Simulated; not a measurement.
The system is KI.

```
I K
1.0
     0.00000    3.53277    3.53277
     3.53277    0.00000    3.53277
     3.53277    3.53277    0.00000
I K
1 1
Direct
  0.50000 0.50000 0.50000
  0.00000 0.00000 0.00000
```

Base run:

| Property | Result |
| --- | --- |
| Program | unnamed code |
| Functional | r2SCAN |
| Potentials or basis | all-electron LAPW, scalar-relativistic |
| Cutoff | 116 eV (chosen from the basis error) |
| Basis error allowed | 0.001 eV/atom |
| k mesh | 7 × 7 × 7 |
| Occupations | fermi-dirac, width 0.05 eV |
| Spin | no spin polarisation |

Its results: band gap on the k mesh 4.61 eV, direct; pressure 0.1 GPa.

**Question.** The run is repeated on the same cell with these changes: functional from r2SCAN to LDA. What comes out?

**Answer.** Band gap on the k mesh 3.60 eV, direct; pressure -1.3 GPa.

r2SCAN gives the wider gap, since meta-GGAs in the generalised Kohn-Sham scheme recover part of the derivative discontinuity.

Caveats: spin-orbit coupling is left out, which moves the levels of the heavy elements.

Wall time of the runs with 2 atoms in the input: LDA band structure, 7.8 s; r2SCAN band structure, 10 s. They ran on one thread of Arm Neoverse V1. The times give a sense of scale, and aren't a controlled comparison. The hosts were shared, and the program was a development build.
